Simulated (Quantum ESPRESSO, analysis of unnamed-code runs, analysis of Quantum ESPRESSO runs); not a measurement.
**Be on a Cd site in CdTe: local vibrational mode, PBE (Quantum ESPRESSO)**

Subject: Be on a Cd site in CdTe. Wanted: its local vibrational mode, in one set-up (PBE, GBRV 1.5 PBE, 32-site cell, measured lattice, k: 2x2x2 shifted). The model is a cell of 32 host atoms with 1 Cd taken out and 1 Be put in. The frequencies come from force constants among the defect atom and its neighbours, with the masses of the isotopes named. The measured lattice removes the functional's error in the volume.

Measured beforehand: Threefold local mode of Be: 390 cm⁻¹ at 300 K, by near-resonant Raman scattering (“Vibrational and mechanical properties of the highly mismatched (Cd,Be)Te semiconductor alloy : Experiment and ab initio calculations”, 2023, arxiv:2303.01780).

Program: Quantum ESPRESSO 7.5. Level of theory: Quantum ESPRESSO plane-wave DFT, PBE, GBRV 1.5 PBE potentials; relaxation of all atoms of a defect supercell. Results are calculated unless marked as measured.

## (1) Starting point

The cell holds 32 atoms: 15 Cd, 1 Be and 16 Te. Cell: a = 11.224 Å, b = 11.224 Å, c = 11.224 Å, α = 109.5°, β = 109.5°, γ = 109.5°. It derives from CdTe (space group F-43m). Nearest the centre at fractional (0.250, 0.500, 0.250): Be7 at 0.00 Å, Te23 at 2.81 Å, Te22 at 2.81 Å, Te19 at 2.81 Å, Te28 at 2.81 Å, Cd1 at 4.58 Å, Cd3 at 4.58 Å, Cd2 at 4.58 Å.

The host's primitive cell comes from a first run (Quantum ESPRESSO plane-wave DFT, PBE, GBRV 1.5 PBE potentials; relaxation of all atoms of a defect-free cell): vectors of 4.582, 4.582 and 4.582 Å. That is 34.01 Å³ an atom. The supercell is built on it.

## (2) Relaxation, charge 0

Every later number rests on the structure around the defect, so the atoms are relaxed at the host's lattice first.

Contents of pw.in:

```
&CONTROL
  calculation = 'relax'
  prefix = 'pwscf'
  outdir = './tmp'
  pseudo_dir = './pseudo'
  tprnfor = .true.
  disk_io = 'low'
  nstep = 70
  forc_conv_thr = 0.00039
  etot_conv_thr = 0.0001
/
&SYSTEM
  ibrav = 0
  nat = 32
  ntyp = 3
  ecutwfc = 45
  ecutrho = 360
  nbnd = 144
  occupations = 'smearing'
  smearing = 'fd'
  degauss = 0.00073499
/
&ELECTRONS
  conv_thr = 3d-08
  electron_maxstep = 100
  mixing_beta = 0.5
/
&IONS
  ion_dynamics = 'bfgs'
/
ATOMIC_SPECIES
Cd   112.4140 cd_pbe_v1.uspp.F.UPF
Be     9.0122 be_pbe_v1.4.uspp.F.UPF
Te   127.6000 te_pbe_v1.uspp.F.UPF
CELL_PARAMETERS angstrom
  -6.4800000000    6.4800000000   -6.4800000000
   6.4800000000    6.4800000000    6.4800000000
   6.4800000000   -6.4800000000   -6.4800000000
ATOMIC_POSITIONS crystal
Cd     0.0000000000    0.0000000000    0.0000000000
Cd     0.0000000000    0.2500000000    0.7500000000
Cd     0.0000000000    0.5000000000    0.5000000000
Cd     0.0000000000    0.7500000000    0.2500000000
Cd     0.2500000000    0.0000000000    0.7500000000
Cd     0.2500000000    0.2500000000    0.5000000000
Be     0.2500000000    0.5000000000    0.2500000000
Cd     0.2500000000    0.7500000000    0.0000000000
Cd     0.5000000000    0.0000000000    0.5000000000
Cd     0.5000000000    0.2500000000    0.2500000000
Cd     0.5000000000    0.5000000000    0.0000000000
Cd     0.5000000000    0.7500000000    0.7500000000
Cd     0.7500000000    0.0000000000    0.2500000000
Cd     0.7500000000    0.2500000000    0.0000000000
Cd     0.7500000000    0.5000000000    0.7500000000
Cd     0.7500000000    0.7500000000    0.5000000000
Te     0.0000000000    0.0000000000    0.7500000000
Te     0.0000000000    0.2500000000    0.5000000000
Te     0.0000000000    0.5000000000    0.2500000000
Te     0.0000000000    0.7500000000    0.0000000000
Te     0.2500000000    0.0000000000    0.5000000000
Te     0.2500000000    0.2500000000    0.2500000000
Te     0.2500000000    0.5000000000    0.0000000000
Te     0.2500000000    0.7500000000    0.7500000000
Te     0.5000000000    0.0000000000    0.2500000000
Te     0.5000000000    0.2500000000    0.0000000000
Te     0.5000000000    0.5000000000    0.7500000000
Te     0.5000000000    0.7500000000    0.5000000000
Te     0.7500000000    0.0000000000    0.0000000000
Te     0.7500000000    0.2500000000    0.7500000000
Te     0.7500000000    0.5000000000    0.5000000000
Te     0.7500000000    0.7500000000    0.2500000000
K_POINTS automatic
2 2 2 1 1 1
```

Launch:

```console
> OMP_NUM_THREADS=1 mpirun -n 8 pw.x -nk 2 -in pw.in > pw.out
```

Log:

```text
This program is part of the open-source Quantum ESPRESSO suite
     for quantum simulation of materials; please cite
         "P. Giannozzi et al., J. Phys.:Condens. Matter 21 395502 (2009);
         "P. Giannozzi et al., J. Phys.:Condens. Matter 29 465901 (2017);
         "P. Giannozzi et al., J. Chem. Phys. 152 154105 (2020);
          URL
     in publications or presentations arising from this work. More details at

     Message from routine setup:
     using ibrav=0 with symmetry is DISCOURAGED, use correct ibrav instead

     K-points division:     npool     =       2
     Subspace diagonalization in iterative solution of the eigenvalue problem:
     a serial algorithm will be used

     --------------------
     sticks:   dense  smooth     PW     G-vecs:    dense   smooth      PW
     Min        3033    1517    405               211662    74888   10308
     Max        3034    1518    406               211663    74891   10310
     Sum       12133    6069   1621               846649   299557   41235

     Using Slab Decomposition

     bravais-lattice index     =            0
     lattice parameter (alat)  =      21.2097  a.u.
     unit-cell volume          =    7344.8277 (a.u.)^3
     number of atoms/cell      =           32
     number of atomic types    =            3
     number of electrons       =       280.00
     number of Kohn-Sham states=          144
     kinetic-energy cutoff     =      45.0000  Ry
     charge density cutoff     =     360.0000  Ry
     scf convergence threshold =      3.0E-08
     mixing beta               =       0.5000
     number of iterations used =            8  plain     mixing
     energy convergence thresh.=      1.0E-04
     force convergence thresh. =      3.9E-04
     Exchange-correlation= SLA  PW   PBE  PBE
                           (   1   4   3   4   0   0   0)
     nstep                     =           70

     celldm(1)=  21.209699  celldm(2)=   0.000000  celldm(3)=   0.000000
     celldm(4)=   0.000000  celldm(5)=   0.000000  celldm(6)=   0.000000

     crystal axes: (cart. coord. in units of alat)
               a(1) = (  -0.577350   0.577350  -0.577350 )
               a(2) = (   0.577350   0.577350   0.577350 )
               a(3) = (   0.577350  -0.577350  -0.577350 )

     reciprocal axes: (cart. coord. in units 2 pi/alat)
               b(1) = (  0.000000  0.866025 -0.866025 )
               b(2) = (  0.866025  0.866025 -0.000000 )
               b(3) = (  0.866025  0.000000 -0.866025 )

     PseudoPot. # 1 for Cd read from file:
     cd_pbe_v1.uspp.F.UPF
     Pseudo is Ultrasoft + core correction, Zval = 12.0
     Generated by new atomic code, or converted to UPF format
     Using radial grid of  889 points,  6 beta functions with:
                l(1) =   0
                l(2) =   0
                l(3) =   1
                l(4) =   1
                l(5) =   2
                l(6) =   2
     Q(r) pseudized with  6 coefficients,  rinner =    1.000   1.000   1.000
                                                       1.000   1.000

     PseudoPot. # 2 for Be read from file:
     be_pbe_v1.4.uspp.F.UPF
     Pseudo is Ultrasoft, Zval =  4.0
     Generated by new atomic code, or converted to UPF format
     Using radial grid of  769 points,  6 beta functions with:
                l(1) =   0
                l(2) =   0
                l(3) =   0
                l(4) =   1
                l(5) =   1
                l(6) =   2
     Q(r) pseudized with 10 coefficients,  rinner =    1.000   1.000   1.000
                                                       1.000   1.000

     PseudoPot. # 3 for Te read from file:
     te_pbe_v1.uspp.F.UPF
     Pseudo is Ultrasoft + core correction, Zval =  6.0
     Generated by new atomic code, or converted to UPF format
     Using radial grid of  891 points,  5 beta functions with:
                l(1) =   0
                l(2) =   0
                l(3) =   1
                l(4) =   1
                l(5) =   2
     Q(r) pseudized with  6 coefficients,  rinner =    1.800   1.800   1.800
                                                       1.800   1.800

     atomic species   valence    mass     pseudopotential
     Cd               12.00   112.41400     Cd( 1.00)
     Be                4.00     9.01220     Be( 1.00)
     Te                6.00   127.60000     Te( 1.00)

     24 Sym. Ops. (no inversion) found (22 have fractional translation)

   Cartesian axes

     site n.     atom                  positions (alat units)
         1        Cd     tau(   1) = (   0.0000000   0.0000000   0.0000000  )
         2        Cd     tau(   2) = (   0.5773503  -0.2886751  -0.2886751  )
         3        Cd     tau(   3) = (   0.5773503   0.0000000   0.0000000  )
         4        Cd     tau(   4) = (   0.5773503   0.2886751   0.2886751  )
         5        Cd     tau(   5) = (   0.2886751  -0.2886751  -0.5773503  )
         6        Cd     tau(   6) = (   0.2886751   0.0000000  -0.2886751  )
         7        Be     tau(   7) = (   0.2886751   0.2886751   0.0000000  )
         8        Cd     tau(   8) = (   0.2886751   0.5773503   0.2886751  )
         9        Cd     tau(   9) = (   0.0000000   0.0000000  -0.5773503  )
        10        Cd     tau(  10) = (   0.0000000   0.2886751  -0.2886751  )
        11        Cd     tau(  11) = (   0.0000000   0.5773503   0.0000000  )
        12        Cd     tau(  12) = (   0.5773503   0.2886751  -0.2886751  )
        13        Cd     tau(  13) = (  -0.2886751   0.2886751  -0.5773503  )
        14        Cd     tau(  14) = (  -0.2886751   0.5773503  -0.2886751  )
        15        Cd     tau(  15) = (   0.2886751   0.2886751  -0.5773503  )
        16        Cd     tau(  16) = (   0.2886751   0.5773503  -0.2886751  )
        17        Te     tau(  17) = (   0.4330127  -0.4330127  -0.4330127  )
        18        Te     tau(  18) = (   0.4330127  -0.1443376  -0.1443376  )
        19        Te     tau(  19) = (   0.4330127   0.1443376   0.1443376  )
        20        Te     tau(  20) = (   0.4330127   0.4330127   0.4330127  )
        21        Te     tau(  21) = (   0.1443376  -0.1443376  -0.4330127  )
        22        Te     tau(  22) = (   0.1443376   0.1443376  -0.1443376  )
        23        Te     tau(  23) = (   0.1443376   0.4330127   0.1443376  )
        24        Te     tau(  24) = (   0.7216878   0.1443376  -0.1443376  )
        25        Te     tau(  25) = (  -0.1443376   0.1443376  -0.4330127  )
        26        Te     tau(  26) = (  -0.1443376   0.4330127  -0.1443376  )
        27        Te     tau(  27) = (   0.4330127   0.1443376  -0.4330127  )
[...]
atom   10 type  1   force =     0.00016393    0.00019874    0.00016393
     atom   11 type  1   force =     0.00016393   -0.00016393   -0.00019874
     atom   12 type  1   force =    -0.00016393   -0.00019874    0.00016393
     atom   13 type  1   force =    -0.00000000    0.00000000    0.00000000
     atom   14 type  1   force =    -0.00019874    0.00016393   -0.00016393
     atom   15 type  1   force =    -0.00000000    0.00000000    0.00000000
     atom   16 type  1   force =    -0.00019874   -0.00016393    0.00016393
[...]
Total force =     0.002954     Total SCF correction =     0.000030
     Energy error            =      9.0E-05 Ry
     Gradient error          =      6.2E-04 Ry/Bohr

     number of scf cycles    =  19
     number of bfgs steps    =  18

     energy             old  =   -2174.1229762401 Ry
     energy             new  =   -2174.1230664502 Ry

     CASE: energy            _new < energy            _old

     new trust radius        =       0.0052198227 bohr
     new conv_thr            =       0.0000000003 Ry

ATOMIC_POSITIONS (crystal)
Cd               0.0054577482        0.0111501401        0.0054577482
Cd               0.0054577482        0.2554577482        0.7611501401
Cd               0.0056923919        0.5000000000        0.4945422518
Cd               0.0056923919        0.7445422518        0.2500000000
Cd               0.2500000000        0.0000000000        0.7500000000
Cd               0.2500000000        0.2556923919        0.4945422518
Be               0.2500000000        0.5000000000        0.2500000000
Cd               0.2500000000        0.7445422518        0.0056923919
Cd               0.4943076081       -0.0111501401        0.4943076081
Cd               0.4945422518        0.2556923919        0.2500000000
Cd               0.4945422518        0.5000000000        0.0056923919
Cd               0.4943076081        0.7443076081        0.7388498599
Cd               0.7500000000        0.0000000000        0.2500000000
Cd               0.7611501401        0.2554577482        0.0054577482
Cd               0.7500000000        0.5000000000        0.7500000000
Cd               0.7388498599        0.7443076081        0.4943076081
[...]
NEW-OLD atomic charge density approx. for the potential

     negative rho (up, down):  3.273E-01 0.000E+00

     Self-consistent Calculation

     iteration #  1     ecut=    45.00 Ry     beta= 0.50
     Davidson diagonalization with overlap
     ethr =  1.00E-06,  avg # of iterations =  3.0

     Threshold (ethr) on eigenvalues was too large:
     Diagonalizing with lowered threshold

     Davidson diagonalization with overlap
     ethr =  1.08E-08,  avg # of iterations =  7.0

     negative rho (up, down):  3.273E-01 0.000E+00

     total energy              =   -2174.12308600 Ry
     estimated scf accuracy    <       0.00000478 Ry

     iteration #  2     ecut=    45.00 Ry     beta= 0.50
     Davidson diagonalization with overlap
     ethr =  1.71E-09,  avg # of iterations =  4.0

     negative rho (up, down):  3.273E-01 0.000E+00

     total energy              =   -2174.12308772 Ry
     estimated scf accuracy    <       0.00000072 Ry

     iteration #  3     ecut=    45.00 Ry     beta= 0.50
     Davidson diagonalization with overlap
     ethr =  2.59E-10,  avg # of iterations =  4.0

     negative rho (up, down):  3.273E-01 0.000E+00

     total energy              =   -2174.12308790 Ry
     estimated scf accuracy    <       0.00000022 Ry

     iteration #  4     ecut=    45.00 Ry     beta= 0.50
     Davidson diagonalization with overlap
     ethr =  7.79E-11,  avg # of iterations =  3.0

     negative rho (up, down):  3.273E-01 0.000E+00

     total energy              =   -2174.12308795 Ry
     estimated scf accuracy    <       0.00000003 Ry

     iteration #  5     ecut=    45.00 Ry     beta= 0.50
     Davidson diagonalization with overlap
     ethr =  1.15E-11,  avg # of iterations =  4.0

     negative rho (up, down):  3.273E-01 0.000E+00

     total energy              =   -2174.12308796 Ry
     estimated scf accuracy    <          2.8E-09 Ry

     iteration #  6     ecut=    45.00 Ry     beta= 0.50
     Davidson diagonalization with overlap
     ethr =  9.99E-13,  avg # of iterations =  5.5

     negative rho (up, down):  3.273E-01 0.000E+00

     total energy              =   -2174.12308796 Ry
     estimated scf accuracy    <          7.2E-10 Ry

     iteration #  7     ecut=    45.00 Ry     beta= 0.50
     Davidson diagonalization with overlap
     ethr =  2.57E-13,  avg # of iterations =  3.5

     negative rho (up, down):  3.273E-01 0.000E+00

     End of self-consistent calculation

          k = 0.4330 0.4330-0.4330 ( 37368 PWs)   bands (ev):

[...]
k = 0.0000 0.4330 0.0000 ( 37478 PWs)   bands (ev):

[...]
-2.9213  -2.8067  -2.7759  -2.7759  -2.7433  -2.7101  -2.6089  -2.6008
    -2.6008  -2.5403  -2.5133  -2.5133   0.5457   0.7969   0.7994   0.7994
     0.8083   0.8674   0.9294   0.9879   0.9895   0.9895   1.1602   1.7989
     1.7989   1.8524   1.9677   2.3291   2.4143   2.4143   2.4983   2.7474
     2.8847   2.8863   2.8863   3.2224   3.2430   3.2430   3.3731   3.4303
     3.4303   3.5081   3.5081   3.5094   3.5106   3.5593   3.5722   3.5722
     3.6073   3.7064   4.0545   4.0545   4.0640   4.0949   4.2058   4.2058
     4.2363   4.2722   4.5794   4.5794   6.9396   7.2098   7.3904   7.4067

     the Fermi energy is     5.8952 ev

!    total energy              =   -2174.12308796 Ry
     estimated scf accuracy    <          9.3E-11 Ry
     smearing contrib. (-TS)   =       0.00000000 Ry
     internal energy E=F+TS    =   -2174.12308796 Ry

     The total energy is F=E-TS. E is the sum of the following terms:
     one-electron contribution =    -727.44545440 Ry
     hartree contribution      =     549.63291469 Ry
     xc contribution           =    -826.98757446 Ry
     ewald contribution        =   -1169.32297379 Ry

     convergence has been achieved in   7 iterations

     negative rho (up, down):  3.273E-01 0.000E+00

     Forces acting on atoms (cartesian axes, Ry/au):

[...]
atom   25 type  3   force =    -0.00016975   -0.00024858   -0.00016975
     atom   26 type  3   force =     0.00024858   -0.00016975    0.00016975
     atom   27 type  3   force =    -0.00016975    0.00016975    0.00024858
     atom   28 type  3   force =     0.00018601    0.00018601   -0.00018601
     atom   29 type  3   force =     0.00016975    0.00024858   -0.00016975
     atom   30 type  3   force =     0.00016975    0.00016975   -0.00024858
     atom   31 type  3   force =     0.00016975   -0.00016975    0.00024858
     atom   32 type  3   force =     0.00016975   -0.00024858    0.00016975

     Total force =     0.001583     Total SCF correction =     0.000029
     Energy error            =      2.2E-05 Ry
     Gradient error          =      2.5E-04 Ry/Bohr

     bfgs converged in  20 scf cycles and  19 bfgs steps
     (criteria: energy <  1.0E-04 Ry, force <  3.9E-04 Ry/Bohr)

     End of BFGS Geometry Optimization

     Final energy             =   -2174.1230879642 Ry

     File ./tmp/pwscf.bfgs deleted, as requested
Begin final coordinates

ATOMIC_POSITIONS (crystal)
[...]
Te               0.4990756561        0.0042694004        0.2500000000
Te               0.5051937443        0.2509243439        0.0009243439
Te               0.4990756561        0.5000000000        0.7542694004
Te               0.4705262424        0.7205262424        0.4705262424
Te               0.7457305996       -0.0042694004       -0.0051937443
Te               0.7457305996        0.2448062557        0.7457305996
Te               0.7542694004        0.5000000000        0.4990756561
Te               0.7542694004        0.7490756561        0.2500000000
End final coordinates

=------------------------------------------------------------------------------=
   JOB DONE.
=------------------------------------------------------------------------------=
```

It took 28 min on 8 MPI ranks of Arm Neoverse V2, shared host; peak memory 4.8 GiB.

The steps of the relaxation:

| step | energy less that of the first step (eV) |
| --- | --- |
| 0 | 0.0000 |
| 1 | -0.1535 |
| 2 | -0.3087 |
| 3 | -0.5146 |
| 4 | -0.7572 |
| 5 | -0.9459 |
| 6 | -0.9713 |
| 7 | -1.0093 |
| 8 | -1.0498 |
| 9 | -1.0680 |
| 10 | -1.0695 |
| 11 | -1.0712 |
| 12 | -1.0727 |
| 13 | -1.0743 |
| 14 | -1.0761 |
| 15 | -1.0775 |
| 16 | -1.0789 |
| 17 | -1.0806 |
| 18 | -1.0818 |
| 19 | -1.0821 |

The atoms that moved most (Å):

| atom | dx | dy | dz | length |
| --- | --- | --- | --- | --- |
| Te28 | -0.191 | -0.191 | 0.191 | 0.331 |
| Te22 | 0.191 | 0.191 | 0.191 | 0.331 |
| Te19 | -0.191 | 0.191 | -0.191 | 0.331 |
| Te23 | 0.191 | -0.191 | -0.191 | 0.331 |
| Cd4 | -0.072 | 0.002 | -0.072 | 0.102 |
| Cd8 | 0.002 | -0.072 | -0.072 | 0.102 |
| Cd2 | 0.072 | -0.002 | -0.072 | 0.102 |
| Cd14 | -0.002 | 0.072 | -0.072 | 0.102 |

Final coordinates:

```xyz
32
Lattice="-6.4800 6.4800 -6.4800 6.4800 6.4800 6.4800 6.4800 -6.4800 -6.4800" Properties=species:S:1:pos:R:3 pbc="T T T"
Cd    0.0723    0.0723    0.0015
Cd    6.5523   -3.2415   -3.3123
Cd    6.4077    0.0723   -0.0015
Cd    6.4077    3.2415    3.1677
Cd    3.2400   -3.2400   -6.4800
Cd    3.2415    0.0723   -3.1677
Be    3.2400    3.2400    0.0000
Cd    3.2415    6.4077    3.1677
Cd   -0.0723   -0.0723   -6.4785
Cd    0.0723    3.2415   -3.1677
Cd    0.0723    6.4077   -0.0015
Cd    6.4077    3.2385   -3.1677
Cd   -3.2400    3.2400   -6.4800
Cd   -3.2415    6.5523   -3.3123
Cd    3.2400    3.2400   -6.4800
Cd    3.2385    6.4077   -3.1677
Te    4.8383   -4.8937   -4.8263
Te    4.8937   -1.6417   -1.6537
Te    4.6690    1.8110    1.4290
Te    4.8937    4.8937    4.8817
Te    1.6417   -1.5863   -4.8263
Te    1.8110    1.8110   -1.4290
Te    1.8110    4.6690    1.4290
Te    8.1217    1.5863   -1.6537
Te   -1.5863    1.6417   -4.8263
Te   -1.6417    4.8937   -1.6537
Te    4.8937    1.5863   -4.8817
Te    4.6690    4.6690   -1.4290
Te   -4.8937    4.8383   -4.8263
Te    1.5863    1.5863   -8.0783
Te    1.5863    4.8937   -4.8817
Te    1.5863    8.1217   -1.6537
```

Neighbours of Be7 at the end:

| atom | distance (Å) |
| --- | --- |
| Te23 | 2.475 |
| Te22 | 2.475 |
| Te19 | 2.475 |
| Te28 | 2.475 |
| Cd2 | 4.480 |
| Cd8 | 4.480 |
| Cd4 | 4.480 |
| Cd14 | 4.480 |
| Cd16 | 4.480 |
| Cd12 | 4.480 |
| Cd9 | 4.480 |
| Cd11 | 4.480 |
| Cd6 | 4.480 |
| Cd1 | 4.480 |
| Cd3 | 4.480 |
| Cd10 | 4.480 |

First to last step the energy falls by 1.082 eV; the largest move, 0.33 Å, is that of Te22 and 3 other atoms alike.

(Part 1 of 2 ends here.)

[Logs are printed without paths, hosts, clocks, repeated set-up lines and the standing remarks that a program may print on its own settings, such as how far it seeks lower states.]

[Hosts, paths, dates, database ids (printed as entryN), source tags and the programs' standing remarks are cut or masked in the printed files.]

[For some hosts the program warned that the k-mesh of the response run may be too coarse for force constants and the static dielectric constant; such warnings are not shown here.]
